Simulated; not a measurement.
# CdWO4: further runs on the relaxed cell

One table from this session's results is given with a row withheld; the runs are named, their logs left out.

Computed with an electronic-structure code (DFT PBEsol, scalar-relativistic, plane waves, PAW, unless a step's input says otherwise).

1 further run of the same task is left out (set aside as unsound or not needed).

## The starting structure

The structure is monoclinic, space group P2/c (No. 13). Conventional cell: a = 5.013 Å, b = 5.897 Å, c = 5.057 Å, α = 90.00°, β = 91.18°, γ = 90.00°. Cd (site symmetry 2) is surrounded by 6 O at 2.21 to 2.40 Å. W (site symmetry 2) has 6 O at 1.79 to 2.13 Å as nearest neighbours. O (site symmetry 1) has 2 W at 1.91 to 2.13 Å and 1 Cd at 2.21 Å as nearest neighbours. O (site symmetry 1) has 1 W at 1.79 Å and 2 Cd at 2.26 to 2.40 Å as nearest neighbours.

Structure file:

```cif
data_structure
_symmetry_space_group_name_H-M 'P2/c'
_symmetry_Int_Tables_number 13
_cell_length_a 5.0128
_cell_length_b 5.8966
_cell_length_c 5.0572
_cell_angle_alpha 90.000
_cell_angle_beta 91.179
_cell_angle_gamma 90.000
_cell_volume 149.45
loop_
_atom_site_label
_atom_site_type_symbol
_atom_site_symmetry_multiplicity
_atom_site_Wyckoff_symbol
_atom_site_fract_x
_atom_site_fract_y
_atom_site_fract_z
_atom_site_occupancy
Cd1 Cd 2 f 0.50000 0.69038 0.25000 1
W1 W 2 e 0.00000 0.17641 0.25000 1
O1 O 4 g 0.20143 0.09621 0.94678 1
O2 O 4 g 0.24372 0.36890 0.38475 1
```

It is the result of an earlier relaxation at this level (volume 12.45 Å³/atom; gap on the mesh: 2.97 eV).

The first run:

input.yaml reads:

```yaml
crystal:
  lattice:
    - [4.9621152464, 0.0, 0.012836046]
    - [0.0, 5.837000484, 0.0]
    - [-0.1159895272, 0.0, 5.0047396746]
  atoms:
    - { symbol: Cd, position: [0.5, 0.6903773346, 0.25] }
    - { symbol: Cd, position: [0.5, 0.3096226654, 0.75] }
    - { symbol: W, position: [0.0, 0.1764110296, 0.25] }
    - { symbol: W, position: [0.0, 0.8235889704, 0.75] }
    - { symbol: O, position: [0.2014303911, 0.0962053091, 0.9467838806] }
    - { symbol: O, position: [0.7985696089, 0.0962053091, 0.5532161194] }
    - { symbol: O, position: [0.7985696089, 0.9037946909, 0.0532161194] }
    - { symbol: O, position: [0.2014303911, 0.9037946909, 0.4467838806] }
    - { symbol: O, position: [0.2437203267, 0.3688959115, 0.3847514411] }
    - { symbol: O, position: [0.7562796733, 0.3688959115, 0.1152485589] }
    - { symbol: O, position: [0.7562796733, 0.6311040885, 0.6152485589] }
    - { symbol: O, position: [0.2437203267, 0.6311040885, 0.8847514411] }
basis:
  ecutwfc: 420
kpoints:
  mp_grid: { grid: [6, 4, 6] }
hamiltonian:
  xc: pbesol
scf:
  occupations: { method: gaussian, width: 0.02 }
output:
  forces: true
  stress: true
  eigenvalues: true
relax:
  adjacent_minimum: "off"
  f_tol: 0.01
  max_steps: 30
  cell: { stress_tol: 0.1, fix: [volume] }
```

On the command line:

```
> dft run input.yaml --threads 4 --pin off --max-ram 10240MiB --backend cpu --events-out ev --progress --plain --runs-dir out
```

Among the steps run: Point at V/V0 = 0.97; Point at V/V0 = 1.03; The cell scaled to 0.94 of its volume; Volume × 1.06; Point at V/V0 = 0.91; The cell scaled to 1.10 of its volume; Point at V/V0 = 0.88.

One of the session's tables, all rows but one given; the rest of the session is left out.

It belongs to the step «Fit of the equation of state». 

| volume (Å³/atom) | energy above the lowest point (meV/atom) | pressure (GPa) | gap on the mesh (eV) |
| --- | --- | --- | --- |
| 10.960 | 88.6 | 20.44 | 2.85 |
| 11.333 | 47.8 | 14.66 | 2.92 |
| 11.707 | 20.3 | 9.15 | 2.98 |
| 12.080 | ? | ? | ? |
| 12.454 | 0.0 | 0.01 | 2.97 |
| 12.828 | 4.2 | -3.47 | 2.95 |
| 13.201 | 15.4 | -6.05 | 2.91 |
| 13.699 | 35.9 | -6.30 | 2.93 |

**Question.** Estimate the row for volume (Å³/atom) = 12.080.

Worked estimate for «energy above the lowest point (meV/atom)». A straight line through the neighbours (11.707, 20.3) and (12.454, 0.0) gives 20.3 + (0.0 − 20.3) × (12.080 − 11.707) / (12.454 − 11.707) = 10.2; a parabola fitted to 4 rows on both sides gives 4.9.

As computed: energy above the lowest point (meV/atom): 4.8; pressure (GPa): 4.23; gap on the mesh (eV): 2.99. In «energy above the lowest point (meV/atom)» the line misses by +5.4 and the parabola by +0.1.

Cost: 7 of the runs behind this (PBEsol fixed-volume relaxation; inputs of 12 atoms) took 1.7 to 4.1 min of wall time each (median 2.1 min), on 4 threads of Arm Neoverse N1. The hosts were shared, so the times are rough. The program was a development build.
